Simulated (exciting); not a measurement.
# TiS2 (P-3m1) in exciting: reference runs

Aim: a first look at TiS2 with PBE, on the cell as given.

Program: exciting sodium. These are calculated values, not measurements. Logs are shortened: lines on timing, memory, paths and dates and some standing lists are left out, and cuts for length are marked.

## (1) The structure

It takes space group P-3m1 (No. 164, trigonal). The conventional cell has a = 3.412 Å, b = 3.412 Å, c = 5.695 Å, α = 90.00°, β = 90.00°, γ = 120.00°. Around Ti (site symmetry -3m) lie 6 S at 2.43 Å. Around S (site symmetry 3m) lie 3 Ti at 2.43 Å.

## (2) Single point, PBE

Contents of input.xml:

```xml
<input>
  <title>TiS2</title>
  <structure speciespath="./" tshift="false">
    <crystal scale="1">
      <basevect>6.447745537223 0.000000000000 0.000000000000</basevect>
      <basevect>-3.223872768612 5.583911432349 0.000000000000</basevect>
      <basevect>0.000000000000 0.000000000000 10.761990279744</basevect>
    </crystal>
    <species speciesfile="Ti.xml" rmt="2">
      <atom coord="0.000000000000 0.000000000000 0.000000000000"/>
    </species>
    <species speciesfile="S.xml" rmt="1.9">
      <atom coord="0.666666666700 0.333333333300 0.750000000000"/>
      <atom coord="0.333333333300 0.666666666700 0.250000000000"/>
    </species>
  </structure>
  <groundstate do="fromscratch" ngridk="9 9 5" rgkmax="8.5" gmaxvr="14" lmaxapw="10" lmaxmat="10" lmaxvr="8" xctype="GGA_PBE" stype="Fermi Dirac" swidth="0.00183747" nempty="16" ValenceRelativity="iora*" epsengy="1e-05" epspot="1e-05" maxscl="60" tforce="true" outputlevel="normal"/>
</input>
```

Potentials or basis: all-electron LAPW+lo, shipped species files, valence relativity iora*.

On the command line:

```console
$ OMP_NUM_THREADS=1 exciting_smp
```

INFO.OUT:

```text
================================================================================
EXCITING SODIUM started
All units are atomic (Hartree, Bohr, etc.)
================================================================================

********************************************************************************
* Ground-state run starting from atomic densities                              *
********************************************************************************

++++++++++++++++++++++++++++++++++++++++++++++++++++++++++++++++++++++++++++++++
+ Starting initialization                                                      +
++++++++++++++++++++++++++++++++++++++++++++++++++++++++++++++++++++++++++++++++

 Lattice vectors (cartesian) :
      6.4477455372      0.0000000000      0.0000000000
     -3.2238727686      5.5839114323      0.0000000000
      0.0000000000      0.0000000000     10.7619902797

 Reciprocal lattice vectors (cartesian) :
      0.9744778653      0.5626150579     -0.0000000000
      0.0000000000      1.1252301157      0.0000000000
      0.0000000000     -0.0000000000      0.5838311636

 Unit cell volume                           :     387.4708239110
 Brillouin zone volume                      :       0.6401777841

 Species :    1 (Ti)
     parameters loaded from                 :    Ti.xml
     name                                   :    titanium
     nuclear charge                         :     -22.00000000
     electronic charge                      :      22.00000000
     atomic mass                            :   87256.20311000
     muffin-tin radius                      :       2.00000000
     # of radial points in muffin-tin       :     350

     atomic positions (lattice) :
       1 :   0.00000000  0.00000000  0.00000000

 Species :    2 (S)
     parameters loaded from                 :    S.xml
     name                                   :    sulphur
     nuclear charge                         :     -16.00000000
     electronic charge                      :      16.00000000
     atomic mass                            :   58452.74216000
     muffin-tin radius                      :       1.90000000
     # of radial points in muffin-tin       :     300

     atomic positions (lattice) :
       1 :   0.66666667  0.33333333  0.75000000
       2 :   0.33333333  0.66666667  0.25000000

 Total number of atoms per unit cell        :       3

 Spin treatment                             :    spin-unpolarised

 Number of Bravais lattice symmetries       :      24
 Number of crystal symmetries               :      12

 k-point grid                               :       9    9    5
 Total number of k-points                   :      50
 k-point set is reduced with crystal symmetries

 R^MT_min * |G+k|_max (rgkmax)              :       8.50000000
 Species with R^MT_min                      :       2 (S)
 Maximum |G+k| for APW functions            :       4.47368421
 Maximum |G| for potential and density      :      14.00000000

 G-vector grid sizes                        :      30    30    48
 Total number of G-vectors                  :   17933

 Maximum angular momentum used for
     APW functions                          :      10
     computing H and O matrix elements      :      10
     potential and density                  :       8
     inner part of muffin-tin               :       2

 Total nuclear charge                       :     -54.00000000
 Total electronic charge                    :      54.00000000
 Total core charge                          :      30.00000000
 Total valence charge                       :      24.00000000

 Number of empty states                     :      16
 Total number of valence states             :      29

 Maximum Hamiltonian size                   :     620
 Maximum number of plane-waves              :     599
 Total number of local-orbitals             :      21

 Exchange-correlation type                  :      20
     Perdew-Burke-Ernzerhof, Phys. Rev. Lett. 77, 3865 (1996)
     Generalised gradient approximation (GGA)

 Smearing scheme                            :    Fermi-Dirac
 Smearing width                             :       0.00183747

 Using multisecant Broyden potential mixing

++++++++++++++++++++++++++++++++++++++++++++++++++++++++++++++++++++++++++++++++
+ Ending initialization                                                        +
++++++++++++++++++++++++++++++++++++++++++++++++++++++++++++++++++++++++++++++++

********************************************************************************
* Groundstate module started                                                   *
********************************************************************************
 Output level for this task is set to normal

++++++++++++++++++++++++++++++++++++++++++++++++++++++++++++++++++++++++++++++++
+ Self-consistent loop started                                                 +
++++++++++++++++++++++++++++++++++++++++++++++++++++++++++++++++++++++++++++++++
 Density and potential initialised from atomic data

++++++++++++++++++++++++++++++++++++++++++++++++++++++++++++++++++++++++++++++++
+ SCF iteration number :    1                                                  +
++++++++++++++++++++++++++++++++++++++++++++++++++++++++++++++++++++++++++++++++
 Total energy                               :     -1650.32788650
 _______________________________________________________________
 Fermi energy                               :         0.20721240
 Kinetic energy                             :      1665.35397661
 Coulomb energy                             :     -3222.28447611
 Exchange energy                            :       -91.17925980
 Correlation energy                         :        -2.21812720

 DOS at Fermi energy (states/Ha/cell)       :         0.00594296

 Electron charges :
     core                                   :        30.00000000
     core leakage                           :         0.00102309
     valence                                :        24.00000000
     interstitial                           :         7.42836947
     charge in muffin-tin spheres :
                  atom     1    Ti          :        18.98875339
                  atom     2     S          :        13.79143857
                  atom     3     S          :        13.79143857
     total charge in muffin-tins            :        46.57163053
     total charge                           :        54.00000000
[... 404 lines left out ...]
 Electron charges :
     core                                   :        30.00000000
     core leakage                           :         0.00103408
     valence                                :        24.00000000
     interstitial                           :         7.42807826
     charge in muffin-tin spheres :
                  atom     1    Ti          :        19.43161948
                  atom     2     S          :        13.57015113
                  atom     3     S          :        13.57015113
     total charge in muffin-tins            :        46.57192174
     total charge                           :        54.00000000

 RMS change in effective potential (target) :  0.304663E-08  ( 0.100000E-04)
 Absolute change in total energy   (target) :  0.955779E-07  ( 0.100000E-04)
 Charge distance                   (target) :  0.114504E-08  ( 0.100000E-04)
 Abs. change in max-nonIBS-force   (target) :  0.223845E-07  ( 0.500000E-04)

++++++++++++++++++++++++++++++++++++++++++++++++++++++++++++++++++++++++++++++++
| Convergency criteria checked for the last 2 iterations                       +
| Convergence targets achieved. Performing final SCF iteration                 +
++++++++++++++++++++++++++++++++++++++++++++++++++++++++++++++++++++++++++++++++
 Total energy                               :     -1652.35408713
 _______________________________________________________________
 Fermi energy                               :         0.21298641
 Kinetic energy                             :      1663.82818892
 Coulomb energy                             :     -3222.71287791
 Exchange energy                            :       -91.24629615
 Correlation energy                         :        -2.22310199

 DOS at Fermi energy (states/Ha/cell)       :        17.13323801

 Electron charges :
     core                                   :        30.00000000
     core leakage                           :         0.00103408
     valence                                :        24.00000000
     interstitial                           :         7.42807826
     charge in muffin-tin spheres :
                  atom     1    Ti          :        19.43161947
                  atom     2     S          :        13.57015114
                  atom     3     S          :        13.57015114
     total charge in muffin-tins            :        46.57192174
     total charge                           :        54.00000000

++++++++++++++++++++++++++++++++++++++++++++++++++++++++++++++++++++++++++++++++
+ Self-consistent loop stopped                                                 +
++++++++++++++++++++++++++++++++++++++++++++++++++++++++++++++++++++++++++++++++
 STATE.OUT is written

--------------------------------------------------------------------------------
- Writing atomic positions and forces                                          -
--------------------------------------------------------------------------------

 Atomic positions (lattice) :
 atom     1  Ti  :     0.00000000    0.00000000    0.00000000
 atom     2   S  :     0.66666667    0.33333333    0.75000000
 atom     3   S  :     0.33333333    0.66666667    0.25000000

 Total atomic forces including IBS (cartesian) :
 atom     1  Ti  :     0.00000000   -0.00000000    0.00000000
 atom     2   S  :    -0.00000000    0.00000000    0.00239615
 atom     3   S  :    -0.00000000   -0.00000000   -0.00239615

 Atomic force components including IBS (cartesian) :
 atom     1  Ti  :    -0.00000000    0.00000000   -0.00000000   HF force
                 :    -0.00000000    0.00000000   -0.00000000   core correction
                 :     0.00000000   -0.00000000    0.00000000   IBS correction
 atom     2   S  :     0.00000000    0.00000000   -0.32673370   HF force
                 :     0.00000000    0.00000000    0.32007837   core correction
                 :     0.00000000   -0.00000000    0.00905148   IBS correction
 atom     3   S  :    -0.00000000    0.00000000    0.32673370   HF force
                 :    -0.00000000   -0.00000000   -0.32007837   core correction
                 :     0.00000000    0.00000000   -0.00905148   IBS correction

********************************************************************************
* Groundstate module stopped                                                   *
********************************************************************************

--------------------------------------------------------------------------------
- CAUTION! Warnings have been written in file WARNING.OUT !                    -
--------------------------------------------------------------------------------
================================================================================
| EXCITING SODIUM stopped                                                      =
================================================================================
```

Run time: 6.9 min. Hardware: 1 thread of Arm Neoverse V2, shared host; peak memory 0.17 GiB.

Results:

| Property | Result |
| --- | --- |
| Free energy | -44962.8504 eV |
| Largest force | 0.123 eV/Å |
| Band gap on the k mesh | none (metal or under the smearing width) |
| All electrons inside the program's atomic spheres | Ti 19.43; S 13.57 (radii Ti 2.0, S 1.9 bohr) |

Forces in eV/Å, atoms in the order of the input:
```
Ti   0.000  0.000  0.000
S    0.000  0.000  0.123
S    0.000  0.000 -0.123
```

Levels at points of the mesh, in eV from the Fermi level:
| k point | band 8 | band 9 | band 10 | band 11 | band 12 | band 13 | band 14 | band 15 | band 16 | band 17 |
| --- | --- | --- | --- | --- | --- | --- | --- | --- | --- | --- |
| (0.00, 0.00, 0.00) | -2.77 | -2.77 | -0.03 | 0.06 | 0.06 | 0.49 | 0.49 | 0.91 | 3.44 | 3.44 |

Caveat: the log's total energy holds no entropy term; the free energy is that total less TS from the occupations.
